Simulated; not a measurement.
# O-17 NMR of the central transition in K3CaPCO7

Cell: a computed structure from the Materials Project (it need not be an observed phase).

```cif
data_K3CaPCO7
_symmetry_space_group_name_H-M 'P2_1/m'
_symmetry_Int_Tables_number 11
_cell_length_a 5.7570
_cell_length_b 7.2839
_cell_length_c 9.9097
_cell_angle_alpha 90.000
_cell_angle_beta 91.361
_cell_angle_gamma 90.000
loop_
_atom_site_label
_atom_site_type_symbol
_atom_site_symmetry_multiplicity
_atom_site_Wyckoff_symbol
_atom_site_fract_x
_atom_site_fract_y
_atom_site_fract_z
K1 K 2 e 0.2380 0.2500 0.9169
K2 K 4 f 0.7438 0.0062 0.7392
Ca Ca 2 e 0.2214 0.7500 0.6336
P P 2 e 0.2938 0.2500 0.5822
C C 2 e 0.2605 0.7500 0.9257
O13 O 2 e 0.7273 0.2500 0.9432
O14 O 2 e 0.0586 0.7500 0.8625
O15 O 2 e 0.4492 0.7500 0.8548
O16 O 4 f 0.2333 0.0753 0.6660
O18 O 2 e 0.5604 0.2500 0.5555
O19 O 2 e 0.8429 0.7500 0.5554
```

One atom of each set is listed.

Method: Kohn–Sham DFT, PBE, plane waves and PAW (field gradients read without the response of the frozen cores, which leaves them typically 4 to 6 % off), scalar-relativistic, 420 eV cutoff, Γ-centred 4×3×2 k-points, Fermi–Dirac smearing 0.02 eV.

O-17 has I = 5/2 and Q = -25.58 mb (Pyykkö 2018); at 7.05 T its Larmor frequency is ν₀ = 40.7 MHz. Only the quadrupole interaction is simulated: positions count from each site's isotropic chemical shift, and J coupling is left out, as are shift anisotropy and dipolar coupling, which fast spinning averages.

Problem. Give C_Q, η, the quadrupolar product P_Q = |C_Q|(1 + η²/3)^½, the second-order isotropic shift and the breadth of the pattern (fast magic-angle spinning) for each O site.

Solution. 

```
site                                                    first shell  C_Q (MHz)     η  P_Q (MHz)  δ_QIS (ppm)  breadth (kHz)
 O13                         1 C at 1.30 Å; also 4 K at 2.69–2.96 Å      -7.51  0.96       8.59         -267           24.0
 O14         1 C at 1.31 Å; also 1 Ca at 2.47 Å, 3 K at 2.81–2.86 Å      -7.53  0.88       8.43         -257           23.5
 O15         1 C at 1.31 Å; also 1 Ca at 2.53 Å, 3 K at 2.79–2.86 Å      -7.56  0.81       8.35         -252           23.3
 O16         1 P at 1.56 Å; also 1 Ca at 2.39 Å, 3 K at 2.79–3.05 Å      -5.49  0.02       5.49         -109           9.60
 O18  1 P at 1.56 Å, 1 Ca at 2.28 Å, angle 135°; also 2 K at 2.74 Å      -5.52  0.14       5.54         -111           10.1
 O19  1 P at 1.56 Å, 1 Ca at 2.30 Å, angle 139°; also 2 K at 2.68 Å      -5.59  0.12       5.61         -114           10.3
```

δ_QIS = −(ν_Q²/30ν₀²)[I(I+1) − 3/4](1 + η²/3) × 10⁶ ppm with ν_Q = 3|C_Q|/[2I(2I−1)]; it falls as 1/B₀² in ppm, and the breadth as 1/B₀ in kHz.

The broadest static pattern spans 82 kHz. The table holds for spinning faster than that; slower spinning leaves sidebands.

At O18 and O19 V_zz points along the shorter of its two bonds, to P (within 1°) in each case. At O16 V_zz points along its bond to P (within 2°).

The largest force is 0.3 eV/Å, so the atoms aren't at the calculated equilibrium and relaxing them would move these values.

The run took 72 s of wall time (72 s of CPU time) and 0.84 GiB at its peak, on 1 thread of Arm Neoverse V1 (aarch64; 8 cores open to the job, memory cap 2.5 GiB, no GPU), a shared host with a load of 0.5 a core.
